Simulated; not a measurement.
**Structures of Al3Pd2: which is lowest?**

Plane-wave DFT with scalar-relativistic PAW potentials, cutoff 420 eV, Γ-centred meshes chosen by cell and gap, Gaussian smearing with energies taken to zero width. Every cell was relaxed (cell and atoms) in a run of its own, within the symmetry of its start. Functional: PBE.

Relaxed structures (starts from databases or built by putting these elements on another compound's sites):
A. P-3m1, 5 atoms in the computed cell, a = 4.249 Å, c = 5.200 Å; sites (symmetry × multiplicity) Al -3m. × 1 + 3m. × 2, Pd 3m. × 2; start: built
B. Pn-3m, 10 atoms in the computed cell, a = 5.843 Å; sites (symmetry × multiplicity) Al -42.m × 6, Pd .-3m × 4; start: built
C. R-3m, 5 atoms in the computed cell, a = 2.923 Å, c = 31.146 Å; sites (symmetry × multiplicity) Al -3m × 3 + 3m × 6, Pd 3m × 6; start: built
D. R-3c, 10 atoms in the computed cell, a = 5.439 Å, c = 19.923 Å; sites (symmetry × multiplicity) Al .2 × 18, Pd 3. × 12; start: built

Question: Rank them by energy. Could pressure change the order?

Answer:
| structure | group | E − E(lowest) (meV/atom) | V (Å³/atom) | gap on mesh (eV) |
| --- | --- | --- | --- | --- |
| A | P-3m1 | 0.0 | 16.26 | 0.00 |
| C | R-3m | 176 | 15.37 | 0.00 |
| D | R-3c | 256 | 17.01 | 0.00 |
| B | Pn-3m | 428 | 19.94 | 0.00 |

A is lowest, 176 meV/atom under C. C is denser by 0.89 Å³/atom, so pressure favours it: ΔE/ΔV, with ΔE in eV and 1 eV/Å³ = 160.2 GPa, gives about 32 GPa for equal enthalpy if both cells were rigid; at such pressures compression changes ΔV much, so this is a scale only. Other structures may lie lower than all of these, and vibrations aren't counted.

Time and hardware: 4 timed runs behind this (PBE cell relaxation; inputs of 5 to 10 atoms) needed 34 s to 7.9 min of wall time each, on one thread of various Arm Neoverse and Intel Xeon processors. Launch command: `dft run input.yaml --threads 1 --pin off --max-ram 2560MiB --backend cpu --events-out ev --progress --plain --runs-dir out`. The hosts were shared, so the times are rough. The program was a development build.
